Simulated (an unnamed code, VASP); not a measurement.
# HCl: VASP beside the unnamed code

```xyz
2
Lattice="-2.1853 2.9552 2.0545 2.1853 -2.9552 2.0545 2.1853 2.9552 -2.0545" Properties=species:S:1:pos:R:3 pbc="T T T"
H     0.0000    0.0000    2.8209
Cl    0.0000    0.0000    4.0328
```

Alike in both runs: task single point; functional LDA; k mesh 8 × 8 × 8; occupations gaussian, width 0.05 eV; no spin polarisation.

```csv
,VASP,unnamed code
version,VASP 6.6.1,unnamed code
potentials or method,"VASP PAW LDA potentials, release 64 (H, Cl)","scalar-relativistic, plane waves, PAW"
plane-wave cutoff (eV),520,420
valence electrons in the cell,8,8
```

|  | VASP | unnamed code | unnamed code less VASP |
| --- | --- | --- | --- |
| gap on the k mesh at the Fermi level (eV) | 5.20 | 5.18 | -0.023 |
| least direct gap on the mesh (eV) | 5.20 | 5.18 | -0.023 |
| pressure (GPa) | 2.8 | 3.0 | +0.29 |
| largest component of the traceless stress (GPa) | 7.31 | 7.73 | +0.418 |
| rms of the force components (eV/Å) | 1.695 | 1.792 | +0.0969 |

Atom by atom the forces differ by 0.097 eV/Å (rms over components).

Caveats: forces of over 1 eV/Å show positions far from the minimum, so gaps and moduli don't describe the material at rest. A k mesh can miss the band edges.
